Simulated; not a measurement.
Least gaps of 7 solids at two levels of theory, each on its r2SCAN cell, computed with a plane-wave code; one solid is withheld. Hybrids mostly run on coarser meshes. The set is drawn from solids with one anion, without Pb, Bi, Tl or Hg, whose band edges agree at both levels. Calculated for a static, non-magnetic cell.

| solid | HSE06 (eV) | PBE0 (eV) | edges, HSE06 |
| --- | --- | --- | --- |
| ZnF2 (rutile) | 6.16 | 6.90 | R → Γ |
| K2TiF6 (P-3m1) | 7.14 | 7.94 | (0, 0.240, -0.323) → Γ |
| Cs2TiF6 (P-3m1) | 7.21 | 8.00 | Γ → L |
| KRb2InF6 (Fm-3m) | 7.52 | 8.29 | L → Γ |
| CaZnF4 (I4_1/a) | 7.76 | 8.51 | Γ |
| ScF3 (Pm-3m) | 8.80 | 9.59 | R → Γ |

(1) Fit a straight line y = a x + b, with x the HSE06 gap and y the PBE0 gap.

(2) KF (rocksalt) has an HSE06 gap of 8.26 eV. Predict its PBE0 gap.

(3) Is the correction a rigid shift, or does it grow with the gap?

Answers

(1) n = 6, Σx = 44.590, Σy = 49.230, Σx² = 335.117, Σxy = 369.646. Then a = (nΣxy − ΣxΣy)/(nΣx² − (Σx)²) = 1.012 and b = (Σy − aΣx)/n = +0.682 eV. The standard error of a is 0.013, and the residuals are ZnF2 -0.02, K2TiF6 +0.03, Cs2TiF6 +0.02, KRb2InF6 0.00, CaZnF4 -0.03, ScF3 0.00 eV.

(2) 1.012 × 8.26 + (0.682) = 9.04 eV; the run gives 9.04 eV. The miss, 0.00 eV, is within the scatter of the fitted rows (largest residual 0.03 eV).

(3) The slope, 1.012 ± 0.013, can't be told from one, so these rows are served by a rigid shift of +0.77 eV. The row-by-row corrections run from +0.74 to +0.80 eV.

Spin-orbit coupling is left out, which matters wherever the heavy atoms make up the band edges.

Where an edge lies off the special points, it is a point of the mesh or the k point where a search put PBE's edge or least direct gap, reused for the other functionals, whose own edges may lie a little apart.

The meshes of the hybrids are coarse, so their gaps aren't converged to the digits shown.

Timing: 36 of the runs behind this (inputs of 2 to 12 atoms) needed 0.84 s to 6.2 min of wall time each (median 26 s), on 2 to 4 threads of various AMD EPYC, Arm Neoverse and Intel Xeon processors (where recorded), plus one NVIDIA H100 GPU for 2 of the runs. For example: PBE band structure (7 runs), 0.84 to 31 s each on 2 to 4 threads; HSE06 single point (6 runs), 17 s to 6.1 min each on 2 to 4 threads, plus one NVIDIA H100 GPU for one of the runs. Each time covers all that its run computed. Some hosts were shared with other jobs. The program was a development build.
